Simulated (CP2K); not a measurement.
The system is HfS3.

```
CELL_PARAMETERS angstrom
5.13401 0.00000 0.00000
0.00000 3.59888 0.00000
-1.20588 0.00000 9.08945
ATOMIC_POSITIONS crystal
Hf 0.71442 0.25000 0.34864
Hf 0.28558 0.75000 0.65136
S 0.47284 0.75000 0.17805
S 0.52716 0.25000 0.82195
S 0.76230 0.75000 0.55190
S 0.23770 0.25000 0.44810
S 0.12427 0.25000 0.82182
S 0.87573 0.75000 0.17818
```

The cell is a database's computed one.

- Program: CP2K 2026.2
- Task: single point
- Functional: PBE
- Potentials or basis: POTENTIAL_UZH Hf GTH-PBE-q12, S GTH-PBE-q6; TZVP-MOLOPT-PBE-GTH basis
- Density cutoff: 6123 eV
- k mesh: 5 × 7 × 3
- Occupations: fermi-dirac, width 0.05 eV
- Spin: no spin polarisation

On this cell: pressure 1.5 GPa; largest force 0.437 eV/Å; band gap on the k mesh 1.17 eV, indirect (least direct gap 1.20 eV).

The same run follows on a disturbed copy (atoms moved at random, drawn with an rms of 0.05 Å):

```
Hf S
1.0
     5.13401    0.00000    0.00000
     0.00000    3.59888    0.00000
    -1.20588    0.00000    9.08945
Hf S
2 6
Direct
  0.71310 0.25178 0.34515
  0.28613 0.74491 0.65131
  0.46377 0.74105 0.17946
  0.52141 0.24482 0.82065
  0.76669 0.74165 0.54682
  0.23647 0.22554 0.44628
  0.12529 0.25770 0.81920
  0.87257 0.74049 0.18207
```

What does the disturbed cell give?

The energy moves by +11.8 meV/atom; pressure 2.6 GPa; largest force 1.215 eV/Å; band gap on the k mesh 1.17 eV, indirect (least direct gap 1.19 eV).

Forces on the atoms (eV/Å):
```
Hf  -0.254 -0.524  0.531
Hf   0.037 -0.004 -0.528
S    0.003  0.123 -0.223
S    1.199 -0.119  0.159
S   -0.256  0.094  0.497
S    0.110  0.428 -0.049
S   -1.163 -0.172  0.159
S    0.313  0.177 -0.552
```

Stress tensor (GPa, compression positive):
```
 3.09  0.12 -0.42
 0.12  2.00 -1.07
-0.42 -1.07  2.61
```

Caveats: spin-orbit coupling is left out, which moves the levels of the heavy elements; an odd mesh through Γ misses points on the zone boundary, where band edges often lie; the basis of atomic orbitals isn't converged, which shifts pressures, moduli and gaps; this functional lacks dispersion, which binds the layers, so the pressure and a relaxed spacing across them are unreliable (some runs).

Time and hardware: of two timed runs behind this (PBE single point; inputs of 8 atoms), the shorter took 43 s of wall time and the longer 54 s, on 3 MPI ranks of AMD EPYC 7R43 (Zen 3). Launch command: `OMP_NUM_THREADS=1 mpirun -n 3 cp2k.psmp -i hfs3_scf.inp -o hfs3_scf.out`. The hosts were shared with other jobs.
